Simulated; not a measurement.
The structure is an experimental refinement, used without relaxation.

NaLuS2: DFT, PBE, all-electron LAPW, scalar-relativistic.

```yaml
crystal:
  lattice:
    - [1.9454503803, 1.1232063007, 6.61667]
    - [-1.9454503803, 1.1232063007, 6.61667]
    - [0.0, -2.2464126015, 6.61667]
  atoms:
    - { symbol: Na, position: [0.0, 0.0, 0.0] }
    - { symbol: Lu, position: [0.5, 0.5, 0.5] }
    - { symbol: S, position: [0.24146, 0.24146, 0.24146] }
    - { symbol: S, position: [0.75854, 0.75854, 0.75854] }
kpoints:
  mp_grid: { grid: [9, 9, 9] }
  band_path:
    path:
      - [0.0, 0.0, 0.0]
      - [0.5, 0.5, 0.5]
      - [0.8141223829, 0.1858776171, 0.5]
      - [0.5, -0.1858776172, 0.1858776172]
      - [0.5, 0.0, 0.0]
      - [0.0, 0.0, 0.0]
      - [0.3429388086, -0.3429388086, 0.0]
      - [0.6570611914, 0.0, 0.3429388086]
      - [0.5, 0.0, 0.5]
    npoints: 8
scf:
  occupations: { method: fermi_dirac, width: 0.03 }
hamiltonian:
  xc: pbe
  pseudopotentials: { kind: all_electron, lapw: { basis_error: 0.001 } }
output:
  forces: true
  stress: true
  eigenvalues: true
  populations: true
  dos: { projected: true, de: 0.2, e_range: [-14, 8] }
```

Output:

```
Na: projections on atomic orbitals take those of the free atom 1s2 2s2 2p6 3s1, of charge +0.00 (hamiltonian.pseudopotentials.projection_atoms)
Lu: projections on atomic orbitals take those of the free atom 1s2 2s2 2p6 3s2 3p6 3d10 4s2 4p6 4d10 4f14 5s2 5p6 5d1 6s2, of charge +0.00 (hamiltonian.pseudopotentials.projection_atoms)
S: projections on atomic orbitals take those of the free atom 1s2 2s2 2p6 3s2 3p4, of charge +0.00 (hamiltonian.pseudopotentials.projection_atoms)
LAPW: plane waves up to 7.700 Å⁻¹, error target 1.0e-3 eV per atom; small_component_spin mean_spin; Na in spheres of 1.549 Å, 9 of its electrons in bands, Dirac shells []; S in spheres of 1.144 Å, 14 of its electrons in bands, Dirac shells []; Lu in spheres of 1.549 Å, 35 of its electrons in bands, Dirac shells []
Engine: dft
Pseudopotentials: kind: all_electron
Pseudopotential: Na, LAPW, valence charge 9, Koelling and Harmon's equation, gaussian nucleus
Pseudopotential: Lu, LAPW, valence charge 35, Koelling and Harmon's equation, gaussian nucleus
Pseudopotential: S, LAPW, valence charge 14, Koelling and Harmon's equation, gaussian nucleus
Functional definition: PBE
  parameter kappa = 0.804
  parameter beta = 0.06672455060314922
  exchange = pbe_x(kappa = kappa, mu = beta*pi^2/3)
  correlation = pbe_c(beta = beta)
Crystal: 4 atoms, lattice volume = 86.750 Å³
Basis set: ecut = 225.88209679186895 eV, 671 PW (Γ), FFT grids on a1−a3, a2−a3, a3, exchange–correlation at level 2
Bands: 44, of which v1, the nominal top of the filled ones, is band 36 counted from 1 (35 counted from 0)
Symmetry: 12 space group operations
Space group: R-3m (ITA 166), of the structure as read, at distance tolerance 4.4e-5 Å
k-points: 85 of 729
Non-local potential: Na, projectors of the file, none
Non-local potential: Lu, projectors of the file, none
Non-local potential: S, projectors of the file, none
Initial density: superposition of atomic densities (chi_scale 0.1, normalization cell, long waves kept (reshape's long-wave potential 0.08 eV rms))
Initial wavefunctions: plane waves of lowest kinetic energy (no species holds an atomic orbital)
Functional: x = pbe(κ = 0.804, μ = 0.2195149727645171), c = pbe(β = 0.06672455060314922)
iter 1 solved again at ethr=3.65e-3 eV; its pass at ethr=1.00e-1 eV (dr2=2.62e0 eV) is discarded
SCF iter   1: F=—  HF=-422396.698514 eV  |F-HF|=—  |Δ(HF+E_count)|=         —  Δρ=3.96e-2  dr2=2.63e0  ethr=3.65e-3  ⟨swp⟩=2.0  Hψ=24451  notcnv=0
preconditioner: auto → Resta (q_TF=auto, 2.645 Å⁻¹)  ε∞=3.9  [insulator: Δε(μ)=3.159 eV  Ē_g=15.171 eV  σ=0.030 eV  W_gap=1.00  n_scr=28 (ndim 8)  ℏωp=25.8 eV  f_vac=0.049  D(μ)=0.00/eV (n_scr^D=0)  ε∞_Penn≈3.9]
SCF iter   2: F=—  HF=-422395.871412 eV  |F-HF|=—  |Δ(HF+E_count)|=   8.27e-1  Δρ=1.68e-2  dr2=4.85e-1  ethr=3.65e-3  ⟨swp⟩=2.3  Hψ=11647  notcnv=0
SCF iter   3: F=—  HF=-422395.852073 eV  |F-HF|=—  |Δ(HF+E_count)|=   1.93e-2  Δρ=9.65e-3  dr2=1.53e-1  ethr=6.74e-4  ⟨swp⟩=2.2  Hψ=11651  notcnv=0
SCF iter   4: F=—  HF=-422395.784479 eV  |F-HF|=—  |Δ(HF+E_count)|=   6.76e-2  Δρ=5.31e-3  dr2=4.34e-2  ethr=2.13e-4  ⟨swp⟩=2.0  Hψ=11500  notcnv=0
iter 5 solved again at ethr=3.98e-6 eV; its pass at ethr=6.03e-5 eV (dr2=2.87e-3 eV) is discarded
SCF iter   5: F=—  HF=-422395.787246 eV  |F-HF|=—  |Δ(HF+E_count)|=         —  Δρ=1.53e-3  dr2=2.87e-3  ethr=3.98e-6  ⟨swp⟩=2.0  Hψ=19209  notcnv=0
the basis was enlarged: its passes take 1.1 MiB over the memory plan, 1 of 1 planned eigensolver slots
SCF iter   6: F=—  HF=-422395.789751 eV  |F-HF|=—  |Δ(HF+E_count)|=   2.51e-3  Δρ=3.90e-4  dr2=1.66e-4  ethr=3.98e-6  ⟨swp⟩=3.0  Hψ=11900  notcnv=0
SCF iter   7: F=—  HF=-422395.789989 eV  |F-HF|=—  |Δ(HF+E_count)|=   2.38e-4  Δρ=1.04e-4  dr2=1.34e-5  ethr=2.30e-7  ⟨swp⟩=3.0  Hψ=11562  notcnv=0
SCF iter   8: F=—  HF=-422395.790006 eV  |F-HF|=—  |Δ(HF+E_count)|=   1.64e-5  Δρ=3.22e-5  dr2=2.01e-6  ethr=1.86e-8  ⟨swp⟩=3.0  Hψ=11595  notcnv=0
SCF iter   9: F=—  HF=-422395.790006 eV  |F-HF|=—  |Δ(HF+E_count)|=   8.35e-7  Δρ=8.86e-6  dr2=1.10e-7  ethr=2.79e-9  ⟨swp⟩=3.0  Hψ=11611  notcnv=0
SCF iter  10: F=-422395.790007 eV  HF=-422395.790007 eV  |F-HF|=2.15e-9  |Δ(HF+E_count)|=   6.80e-8  Δρ=2.54e-6  dr2=8.63e-9  ethr=1.53e-10  ⟨swp⟩=3.0  Hψ=11532  notcnv=0
SCF 1 converged in 10 iterations: F = -422395.790007 eV  dr2 = 8.63e-9
NSCF: frozen V_eff on 65 k-points
SCF converged after 10 iterations
Free energy (F): -422395.790007 eV
Harris-Foulkes:  -422395.790007 eV  (|F-HF|=2.15e-9)
Internal energy: -422395.790007 eV  (E = F + TS)
E sigma→0 (E₀):  -422395.790007 eV
Fermi energy:    9.084480 eV
--- Per-component energies (eV) ---
  E_band       = -4501.883885
  E_kinetic    = 465759.141475
  E_xc         = -9999.788138
  E_electrostatic = -878155.143344  (all electrons and nuclei)
  E_smearing   = -0.000000  (= −TS)
  E_closure    = 0.000000  (closes the sum)
  E_atoms      = -422374.490893  (free atoms, spherical and without spin; not in F)
  Σ components = -422395.790007   (vs F -422395.790007, Δ=0.00e0)
  Basis errors (estimates in eV, not in F): energy 3.2e-4 per atom: plane waves 2.7e-4 (1.5e-4 summed), levels above the bands 5.7e-107, relativity 9.0e-8, radial functions 4.7e-5, core shells 4.9e-7; eigenvalues (radial functions only) 8.0e-6; not estimated: angular momenta, meshes, grids; target (lapw.basis_error) 1.0e-3; muffin-tin radii Na 1.549 Å, S 1.144 Å, Lu 1.549 Å
--- Forces (eV/Å), atoms counted from 1 ---
  atom   1  Na     0.00000000     0.00000000     0.00000000
  atom   2  Lu    -0.00000000     0.00000000    -0.00000000
  atom   3  S      0.00000000    -0.00000000     0.02134497
  atom   4  S      0.00000000     0.00000000    -0.02134497
  max |Σ_I F_I| component: 6.57e-32 eV/Å
--- Stress (GPa, compression-positive) ---
        0.758193       0.000000       0.000000
        0.000000       0.758193      -0.000000
        0.000000      -0.000000       0.924203
  P = ⅓ Tr σ = 0.8135 GPa (8.135 kbar)
--- Band table (eV; the first three rows and the last of 85) ---
  k-point 0: bands = ["-195.8375", "-195.8375", "-177.7480", "-177.7448", "-177.7448", "-177.7316", "-177.7316", "-140.6044", "-140.6044", "-140.6044", "-140.6044", "-140.6036", "-140.6036", "-47.0419", "-42.6292", "-17.7927", "-17.6821", "-17.6821", "-14.5504", "-14.5455", "-14.5455", "-4.0432", "-2.9797", "4.1686", "4.1686", "4.1779", "4.1829", "4.2150", "4.2358", "4.2358", "4.2635", "6.2097", "6.2097", "7.7281", "7.9317", "7.9317", "11.6688", "11.6688", "11.7814", "11.9811", "13.3395", "14.0873", "14.0873", "16.8308"]
  k-point 1: bands = ["-195.8375", "-195.8375", "-177.7480", "-177.7448", "-177.7448", "-177.7316", "-177.7316", "-140.6044", "-140.6044", "-140.6044", "-140.6044", "-140.6036", "-140.6036", "-47.0414", "-42.6291", "-17.7889", "-17.7002", "-17.6860", "-14.5499", "-14.5480", "-14.5461", "-3.9416", "-2.9888", "4.1648", "4.1730", "4.1804", "4.1968", "4.2163", "4.2351", "4.2562", "4.3742", "5.9905", "6.2459", "7.3164", "7.7589", "7.7643", "11.5210", "11.9538", "12.0817", "12.4103", "13.2806", "14.0644", "14.5983", "16.4284"]
  k-point 2: bands = ["-195.8375", "-195.8375", "-177.7480", "-177.7448", "-177.7448", "-177.7316", "-177.7316", "-140.6044", "-140.6044", "-140.6044", "-140.6044", "-140.6036", "-140.6036", "-47.0403", "-42.6289", "-17.7793", "-17.7452", "-17.6959", "-14.5546", "-14.5484", "-14.5475", "-3.6759", "-3.0062", "4.1584", "4.1838", "4.1923", "4.1998", "4.2200", "4.2340", "4.2402", "4.7474", "5.6398", "6.2147", "6.3138", "7.4223", "7.5789", "11.1780", "12.4285", "12.5845", "13.2064", "14.0087", "14.1497", "14.8171", "16.3169"]
  k-point 84: bands = ["-195.8375", "-195.8375", "-177.7480", "-177.7448", "-177.7448", "-177.7316", "-177.7316", "-140.6044", "-140.6044", "-140.6044", "-140.6044", "-140.6036", "-140.6036", "-47.0414", "-42.6291", "-17.7888", "-17.7002", "-17.6860", "-14.5504", "-14.5480", "-14.5461", "-3.8117", "-3.1634", "4.1423", "4.1641", "4.1721", "4.2152", "4.2264", "4.2351", "4.2562", "5.0935", "5.6891", "6.2983", "6.9261", "7.3106", "7.6636", "11.4384", "11.9832", "12.0987", "13.0615", "14.1902", "14.3152", "14.7498", "15.2694"]
--- Löwdin populations: 4 sites ---
  site symbol       q [e]
     0     Na     10.3113
     1     Lu     70.4066
     2      S     16.5907
     3      S     16.5907
  spilling = 0.000884 (of n_electrons = 114.000000)
```

populations.tsv:

```
# site	symbol	l	j	q
# orbitals = lowdin
# n_electrons = 114.000000
# spilling = 0.000884
# projection_atom_Na: 1s2 2s2 2p6 3s1
# projection_atom_Lu: 1s2 2s2 2p6 3s2 3p6 3d10 4s2 4p6 4d10 4f14 5s2 5p6 5d1 6s2
# projection_atom_S: 1s2 2s2 2p6 3s2 3p4
0	Na	0_1S	-	1.999921
0	Na	0_2S	-	1.990924
0	Na	0_3S	-	0.322390
0	Na	1_2P	-	5.998032
1	Lu	0_1S	-	2.000000
1	Lu	0_2S	-	1.999991
1	Lu	0_3S	-	1.999879
1	Lu	0_4S	-	1.998741
1	Lu	0_5S	-	1.976609
1	Lu	0_6S	-	0.501389
1	Lu	1_2P	-	6.000000
1	Lu	1_3P	-	5.999999
1	Lu	1_4P	-	5.999964
1	Lu	1_5P	-	5.994659
1	Lu	2_3D	-	10.000000
1	Lu	2_4D	-	9.999977
1	Lu	2_5D	-	1.942168
1	Lu	3_4F	-	13.993214
2	S	0_1S	-	1.999883
2	S	0_2S	-	1.991874
2	S	0_3S	-	1.694348
2	S	1_2P	-	5.999141
2	S	1_3P	-	4.905443
3	S	0_1S	-	1.999883
3	S	0_2S	-	1.991874
3	S	0_3S	-	1.694348
3	S	1_2P	-	5.999141
3	S	1_3P	-	4.905443
```

Timing: the run behind this (4 atoms in its input) took 43 s of wall time on one thread (processor not recorded). The program was a development build.
